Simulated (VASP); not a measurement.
# CdO (Monteponite) (Fm-3m) in VASP: settings compared, part 2 of 2

VASP 6.6.1. The steps go on from the part before.

## Step 4: Single point, PBE0, spin-orbit coupling, no magnetisation

POSCAR

```
CdO
1.0
    0.0000000000      2.3495000000      2.3495000000
    2.3495000000      0.0000000000      2.3495000000
    2.3495000000      2.3495000000      0.0000000000
Cd O
1 1
Direct
    0.0000000000      0.0000000000      0.0000000000
    0.5000000000      0.5000000000      0.5000000000
```

INCAR.step1

```
SYSTEM = CdO
ALGO = Normal
EDIFF = 1E-5
ENCUT = 520
GGA = PE
GGA_COMPAT = .FALSE.
ISIF = 2
ISMEAR = -1
LASPH = .TRUE.
LORBIT = 11
LREAL = .FALSE.
LSORBIT = .TRUE.
LWAVE = .TRUE.
MAGMOM = 0 0 0 0 0 0
NELM = 100
PREC = Accurate
SIGMA = 0.05
```

INCAR.step2

```
SYSTEM = CdO
AEXX = 0.25
ALGO = Normal
EDIFF = 1E-6
ENCUT = 520
GGA = PE
GGA_COMPAT = .FALSE.
ISIF = 2
ISMEAR = -1
ISTART = 1
LASPH = .TRUE.
LCHARG = .TRUE.
LHFCALC = .TRUE.
LORBIT = 11
LREAL = .FALSE.
LSORBIT = .TRUE.
LVHAR = .TRUE.
LWAVE = .FALSE.
MAGMOM = 0 0 0 0 0 0
NELM = 100
PREC = Accurate
PRECFOCK = Fast
SIGMA = 0.05
```

KPOINTS

```
k-points
0
G
  4 4 4
  0 0 0
```

Potentials or basis: VASP PAW PBE potentials, release 64 (Cd, O).

Launch:

```bash
$ cat potpaw_PBE.64/Cd/POTCAR potpaw_PBE.64/O/POTCAR > POTCAR
$ cp INCAR.step1 INCAR
$ mpirun -np 1 vasp_ncl > vasp.out
$ cp INCAR.step2 INCAR
$ mpirun -np 1 vasp_ncl > vasp.out
```

OUTCAR:

```text
SYSTEM = CdO
   AEXX = 0.25
   EDIFF = 1E-6
   ENCUT = 520
   GGA = PE
   ISIF = 2
   ISMEAR = -1
   ISTART = 1
   LASPH = .TRUE.
   LHFCALC = .TRUE.
   LORBIT = 11
   LREAL = .FALSE.
   LSORBIT = .TRUE.
   NELM = 100
   PREC = Accurate
   PRECFOCK = Fast

 ion  position               nearest neighbor table
   1  0.000  0.000  0.000-   2 2.35   2 2.35   2 2.35   2 2.35   2 2.35   2 2.35
   2  0.500  0.500  0.500-   1 2.35   1 2.35   1 2.35   1 2.35   1 2.35   1 2.35

  LATTYP: Found a face centered cubic cell.
 ALAT       =     4.6990000000

  Lattice vectors:

 A1 = (   0.0000000000,   2.3495000000,   2.3495000000)
 A2 = (   2.3495000000,   0.0000000000,   2.3495000000)
 A3 = (   2.3495000000,   2.3495000000,   0.0000000000)

Analysis of symmetry for initial positions (statically):
=====================================================================
 Subroutine PRICEL returns:
 Original cell was already a primitive cell.

 Routine SETGRP: Setting up the symmetry group for a
 face centered cubic supercell.

 Subroutine GETGRP returns: Found 48 space group operations
 (whereof 48 operations were pure point group operations)
 out of a pool of 48 trial point group operations.

The static configuration has the point symmetry O_h .

Analysis of symmetry for dynamics (positions and initial velocities):
=====================================================================
 Subroutine PRICEL returns:
 Original cell was already a primitive cell.

 Routine SETGRP: Setting up the symmetry group for a
 face centered cubic supercell.

 Subroutine GETGRP returns: Found 48 space group operations
 (whereof 48 operations were pure point group operations)
 out of a pool of 48 trial point group operations.

The dynamic configuration has the point symmetry O_h .

Analysis of structural, dynamic, and magnetic symmetry:
[... 413 lines left out ...]
      2.34950      2.34950      2.34950        -0.000000      0.000000      0.000000
 -----------------------------------------------------------------------------------
    total drift:                                0.000000     -0.000000      0.000000

  FREE ENERGIE OF THE ION-ELECTRON SYSTEM (eV)
  ---------------------------------------------------
  free  energy   TOTEN  =       -10.6305212970 eV

  energy  without entropy=      -10.6305212868  energy(sigma->0) =      -10.63052129

 Spin-Orbit-Coupling matrix elements

 Ion:    1  E_soc:     -0.0474332
 l=   1
     0.0000000    -0.0014576    -0.0014576
    -0.0014576     0.0000000    -0.0014576
    -0.0014576    -0.0014576     0.0000000
 l=   2
     0.0000000    -0.0013300     0.0000000    -0.0013300    -0.0051180
    -0.0013300     0.0000000    -0.0038385    -0.0013300    -0.0012795
     0.0000000    -0.0038385     0.0000000    -0.0038385     0.0000000
    -0.0013300    -0.0013300    -0.0038385     0.0000000    -0.0012795
    -0.0051180    -0.0012795     0.0000000    -0.0012795     0.0000000
 l=   3
     0.0000000     0.0000000     0.0000000     0.0000000     0.0000000     0.0000000     0.0000000
     0.0000000     0.0000000     0.0000000     0.0000000     0.0000000     0.0000000     0.0000000
     0.0000000     0.0000000     0.0000000     0.0000000     0.0000000     0.0000000     0.0000000
     0.0000000     0.0000000     0.0000000     0.0000000     0.0000000     0.0000000     0.0000000
     0.0000000     0.0000000     0.0000000     0.0000000     0.0000000     0.0000000     0.0000000
     0.0000000     0.0000000     0.0000000     0.0000000     0.0000000     0.0000000     0.0000000
     0.0000000     0.0000000     0.0000000     0.0000000     0.0000000     0.0000000     0.0000000

 Ion:    2  E_soc:     -0.0004021
 l=   1
     0.0000000    -0.0000670    -0.0000670
    -0.0000670     0.0000000    -0.0000670
    -0.0000670    -0.0000670     0.0000000
 l=   2
     0.0000000     0.0000000     0.0000000     0.0000000     0.0000000
     0.0000000     0.0000000     0.0000000     0.0000000     0.0000000
     0.0000000     0.0000000     0.0000000     0.0000000     0.0000000
     0.0000000     0.0000000     0.0000000     0.0000000     0.0000000
     0.0000000     0.0000000     0.0000000     0.0000000     0.0000000
 l=   3
     0.0000000     0.0000000     0.0000000     0.0000000     0.0000000     0.0000000     0.0000000
     0.0000000     0.0000000     0.0000000     0.0000000     0.0000000     0.0000000     0.0000000
     0.0000000     0.0000000     0.0000000     0.0000000     0.0000000     0.0000000     0.0000000
     0.0000000     0.0000000     0.0000000     0.0000000     0.0000000     0.0000000     0.0000000
     0.0000000     0.0000000     0.0000000     0.0000000     0.0000000     0.0000000     0.0000000
     0.0000000     0.0000000     0.0000000     0.0000000     0.0000000     0.0000000     0.0000000
     0.0000000     0.0000000     0.0000000     0.0000000     0.0000000     0.0000000     0.0000000

 total charge

# of ion       s       p       d       tot
------------------------------------------
    1        0.298   0.250   9.693  10.241
    2        1.567   3.410   0.000   4.977
--------------------------------------------------
tot          1.865   3.660   9.693  15.218

 magnetization (x)

# of ion       s       p       d       tot
------------------------------------------
    1        0.000   0.000   0.000   0.000
    2        0.000   0.000   0.000   0.000
--------------------------------------------------
tot          0.000   0.000   0.000   0.000

 magnetization (y)

# of ion       s       p       d       tot
------------------------------------------
    1        0.000   0.000   0.000   0.000
    2        0.000   0.000   0.000   0.000
--------------------------------------------------
tot          0.000   0.000   0.000   0.000

 magnetization (z)

# of ion       s       p       d       tot
------------------------------------------
    1        0.000   0.000  -0.000  -0.000
    2        0.000   0.000   0.000   0.000
--------------------------------------------------
tot          0.000   0.000  -0.000  -0.000
```

OUTCAR.step1:

```text
SYSTEM = CdO
   EDIFF = 1E-5
   ENCUT = 520
   GGA = PE
   ISIF = 2
   ISMEAR = -1
   LASPH = .TRUE.
   LORBIT = 11
   LREAL = .FALSE.
   LSORBIT = .TRUE.
   NELM = 100
[... 520 lines left out ...]

 magnetization (y)

# of ion       s       p       d       tot
------------------------------------------
    1        0.000  -0.000  -0.000  -0.000
    2        0.000   0.000   0.000   0.000
--------------------------------------------------
tot          0.000   0.000  -0.000   0.000

 magnetization (z)

# of ion       s       p       d       tot
------------------------------------------
    1        0.000   0.000  -0.000   0.000
    2       -0.000  -0.000   0.000  -0.000
--------------------------------------------------
tot         -0.000   0.000  -0.000  -0.000
```

OSZICAR.step1:

```text
N       E                     dE             d eps       ncg     rms          rms(c)
DAV:   1     0.155827031865E+03    0.15583E+03   -0.10026E+04   416   0.142E+03
DAV:   2    -0.191032731949E+01   -0.15774E+03   -0.14940E+03   448   0.389E+02
DAV:   3    -0.948130943959E+01   -0.75710E+01   -0.74897E+01   454   0.942E+01
DAV:   4    -0.952389664880E+01   -0.42587E-01   -0.42568E-01   448   0.699E+00
DAV:   5    -0.952400924873E+01   -0.11260E-03   -0.11260E-03   480   0.345E-01    0.107E+01
DAV:   6    -0.769862004884E+01    0.18254E+01   -0.49006E+00   518   0.468E+01    0.911E+00
DAV:   7    -0.772654756224E+01   -0.27928E-01   -0.11257E+00   424   0.115E+01    0.480E+00
DAV:   8    -0.771350103032E+01    0.13047E-01   -0.15455E-01   424   0.407E+00    0.955E-01
DAV:   9    -0.770276706028E+01    0.10734E-01   -0.21205E-02   500   0.215E+00    0.181E-01
DAV:  10    -0.770297122774E+01   -0.20417E-03   -0.22910E-03   428   0.528E-01    0.809E-02
DAV:  11    -0.770299149451E+01   -0.20267E-04   -0.82222E-05   454   0.923E-02    0.305E-02
DAV:  12    -0.770300759471E+01   -0.16100E-04   -0.31092E-05   436   0.658E-02    0.228E-02
DAV:  13    -0.770300418515E+01    0.34096E-05   -0.82644E-06   326   0.367E-02
   1 F= -.77030042E+01 E0= -.77002797E+01  d E =-.544903E-02  mag=    -0.0000     0.0000    -0.0000
```

Wall time 5.2 min (1 thread of AMD EPYC 9R45 (Zen 5), shared host); peak memory 0.2 GiB.

What came out:

```
Free energy                                           : -10.6305 eV
Pressure                                              : 1.9 GPa
Valence electrons inside the program's atomic spheres : Cd 10.24; O 4.98
```

Caveat: the k mesh is coarse (spacing up to 0.58 Å⁻¹), so the values aren't converged, least of all with exact exchange; the PAW data sets were made with another functional, which shifts forces and pressure a little.

## Step 5: Single point, HSE06

POSCAR is that of step 4.

INCAR.step1

```
SYSTEM = CdO
PREC = Accurate
ENCUT = 350
EDIFF = 1E-5
ISMEAR = 0
SIGMA = 0.01
LREAL = .False.
LASPH = .True.
NELM = 100
ALGO = Normal
ISIF = 2
LWAVE = .True.
LCHARG = .False.
NKRED = 1
NBANDS = 17
GGA = PE
```

INCAR.step2

```
SYSTEM = CdO
PREC = Accurate
ENCUT = 350
EDIFF = 1E-6
ISMEAR = 0
SIGMA = 0.01
LREAL = .False.
LASPH = .True.
NELM = 100
ALGO = Normal
ISIF = 2
LWAVE = .False.
LCHARG = .False.
GGA = PE
LHFCALC = .True.
HFSCREEN = 0.2
PRECFOCK = Normal
NKRED = 1
NBANDS = 17
ISTART = 1
```

KPOINTS

```
regular mesh
0
Gamma
  7 7 7
  0 0 0
```

Launch:

```bash
$ cat potpaw_PBE.64/Cd/POTCAR potpaw_PBE.64/O/POTCAR > POTCAR
$ cp INCAR.step1 INCAR
$ mpirun -np 1 vasp_std > vasp.out
$ cp INCAR.step2 INCAR
$ mpirun -np 1 vasp_std > vasp.out
```

Wall time 12 min (1 thread of Intel Xeon 6975P-C (Granite Rapids), shared host); peak memory 0.23 GiB.

The run converged, but a check on its numbers failed (symmetry, net force, bounds or a known fault of this set-up), so they aren't taken as properties of the crystal.

Caveat: the cutoff lies under the usual one of these potentials, so the numbers hold a large basis-set error; the PAW data sets were made with another functional, which shifts forces and pressure a little; an odd mesh through Γ misses points on the zone boundary, where band edges often lie.

## Step 6: For comparison

An earlier run on the cell as given: functional PBE; potentials or basis VASP PAW PBE potentials, release 64 (Cd, O); cutoff 520 eV; k mesh 10 × 10 × 10; occupations fermi-dirac, width 0.05 eV; no spin polarisation.

* Pressure: 7.6 GPa
* Band gap on the k mesh: none (metal or under the smearing width)

## Step 7: Summary

```csv
task,level,spin,cell,k mesh,cutoff (eV),smearing,grid for exact exchange (PRECFOCK),exchange at q = 0,mesh quality,gap on the mesh (eV),pressure (GPa)
single point,PBE,off,as given,10 × 10 × 10,520,gaussian 0.014 eV,-,-,not flagged,none,7.6
relaxation of cell and atoms,PBE0,off,relaxed,5 × 5 × 5,600,fermi-dirac 0.05 eV,Normal,truncated,coarse,1.65,0.0
single point,PBE0,"SOC, no magnetisation",as given,4 × 4 × 4,520,fermi-dirac 0.05 eV,Fast,default,coarse,-,1.9
single point,PBE,off,as given,10 × 10 × 10,520,fermi-dirac 0.05 eV,-,-,not flagged,none,7.6
```

Alike in all rows: potentials or basis VASP PAW PBE potentials, release 64 (Cd, O).

Caveats: some runs use coarse meshes; this crystal is a semiconductor, whose small gap the functional closes, so the metal is an error of the method (some runs); the PAW data sets were made with another functional, which shifts forces and pressure a little (some runs); an odd mesh through Γ misses points on the zone boundary, where band edges often lie (some runs).

Total energies depend on the potentials used, so only differences within one code and one set of settings carry meaning.
